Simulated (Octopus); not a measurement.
# BaO: single point with PBE

Crystal: BaO.

```
CELL_PARAMETERS angstrom
0.00000 2.75000 2.75000
2.75000 0.00000 2.75000
2.75000 2.75000 0.00000
ATOMIC_POSITIONS crystal
Ba 0.00000 0.00000 0.00000
O 0.50000 0.50000 0.50000
```

```
Program             : Octopus 16.4
Task                : single point
Functional          : PBE
Potentials or basis : pseudodojo_pbe (PseudoDojo 0.5, PBE)
Grid spacing        : 0.134 Å
k mesh              : 8 × 8 × 8
Occupations         : fermi-dirac, width 0.05 eV
Spin                : no spin polarisation
```

```json
{
  "Band gap on the k mesh": "1.98 eV, direct"
}
```

Levels at points of the mesh, in eV from the valence-band top:
```tsv
k point	band 5	band 6	band 7	band 8	band 9	band 10	band 11	band 12
(0.00, 0.00, 0.00)	-10.30	-0.51	-0.51	-0.50	3.70	4.74	4.74	4.74
(0.50, 0.00, 0.00)	-10.42	-2.05	-1.57	-1.56	4.99	7.28	7.28	7.44
(0.50, 0.50, 0.00)	-10.92	-0.26	-0.25	0.00	1.98	6.12	8.50	9.08
```

Run time: 4.2 min on 1 thread of Intel(R) Xeon(R) Platinum 8488C (Sapphire Rapids) (shared host), peak memory 0.67 GiB.

Caveat: the files of the heavy main-group elements may lack f projectors, which makes oxides come out too large; spin-orbit coupling is left out, which moves the levels of the heavy elements. A hybrid or GW would open this gap; PBE tends to underestimate it.
